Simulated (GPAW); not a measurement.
TiSe2: single point with PBE

Crystal: TiSe2.

```
Se Ti
1.0
     3.53600    0.00000    0.00000
    -1.76800    3.06227    0.00000
     0.00000    0.00000    6.00400
Se Ti
2 1
Direct
  0.66667 0.33333 0.74480
  0.33333 0.66667 0.25520
  0.00000 0.00000 0.00000
```

```yaml
Program: GPAW 26.7.0
Task: single point
Functional: PBE
Potentials_or_basis: GPAW PAW data sets (gpaw-data 1.2.1)
Cutoff: 600 eV
Basis: pw
k_mesh: 11 × 11 × 6
Occupations: fermi-dirac, width 0.05 eV
Spin: no spin polarisation
Maxiter: 75
```

- Pressure: 1.5 GPa
- Largest force: 0.096 eV/Å
- Band gap on the k mesh: none (metal or under the smearing width)

Forces on the atoms (eV/Å):
```
Se   0.000  0.000 -0.096
Se   0.000  0.000  0.096
Ti   0.000  0.000  0.000
```

Stress tensor (GPa, compression positive):
```
1.08 0.00 0.00
0.00 1.08 0.00
0.00 0.00 2.20
```

Levels at points of the mesh, in eV from the Fermi level:
```
           k point  band 10  band 11  band 12  band 13  band 14  band 15
(0.00, 0.00, 0.00)     0.19     0.47     0.47     0.48     0.48     0.66
(0.00, 0.00, 0.50)    -2.25     0.26     0.26     0.45     0.45     1.24
```

Wall time 33 s on 1 thread of AMD EPYC 9R14 (Zen 4) (shared host), peak memory 0.26 GiB.

Caveat: this functional lacks dispersion, which binds the layers, so the pressure and a relaxed spacing across them are unreliable.
